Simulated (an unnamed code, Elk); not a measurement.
**Volume dependence in CuCl by APW+lo**

```xyz
2
Lattice="0.0000 2.7101 2.7101 2.7101 0.0000 2.7101 2.7101 2.7101 0.0000" Properties=species:S:1:pos:R:3 pbc="T T T"
Cu    0.0000    0.0000    0.0000
Cl    4.0652    4.0652    4.0652
```

Atoms are numbered in the order listed.

The cell is COD entry 9013925, as deposited and not checked against the literature; nothing was relaxed.

Method: DFT, PBE, all-electron APW+lo, Dirac cores, scalar-relativistic bands (Elk 11.2.3 with local patches).

Sampling and basis: a Γ-centred 11×11×11 k mesh, Fermi–Dirac smearing of 0.0544 eV, R·Kmax = 8 on the mean sphere radius, lmax = 10, no spin polarisation; local orbitals for empty d or f shells were added to the species files; the unnamed code's LAPW agrees with Elk's plain run of this crystal within 0.15 eV in the gap (where the two part, Elk's levels and gaps are left out).

Sphere radii are held at Cu 2.12, Cl 1.95 bohr in all runs.

| run | gap on the k mesh (eV) | sphere charge Cu1 (e) | sphere charge Cl2 (e) |
| --- | --- | --- | --- |
| V/V(cell) = 0.94 | ? | 27.650 | 14.930 |
| V/V(cell) = 0.96 | ? | 27.635 | 14.921 |
| V/V(cell) = 0.98 | 0.56 | 27.622 | 14.913 |
| V/V(cell) = 0.99 | 0.55 | 27.616 | 14.909 |
| V/V(cell) = 1 | 0.53 | 27.610 | 14.905 |
| V/V(cell) = 1.01 | 0.51 | 27.604 | 14.902 |
| V/V(cell) = 1.02 | 0.49 | 27.598 | 14.898 |
| V/V(cell) = 1.04 | 0.46 | 27.587 | 14.892 |
| V/V(cell) = 1.06 | 0.43 | 27.577 | 14.886 |

**Question.** Fill in "gap on the k mesh (eV)" for the row "V/V(cell) = 0.94".

**Answer.** 0.65.

**Question.** Give the missing entry: row "V/V(cell) = 0.96", column "gap on the k mesh (eV)".

**Answer.** 0.60.

Wall-clock times with 2 atoms in the input: unnamed code, 48 s on one thread (processor not recorded). Some hosts were shared, so the times are rough. The unnamed code was a development build.
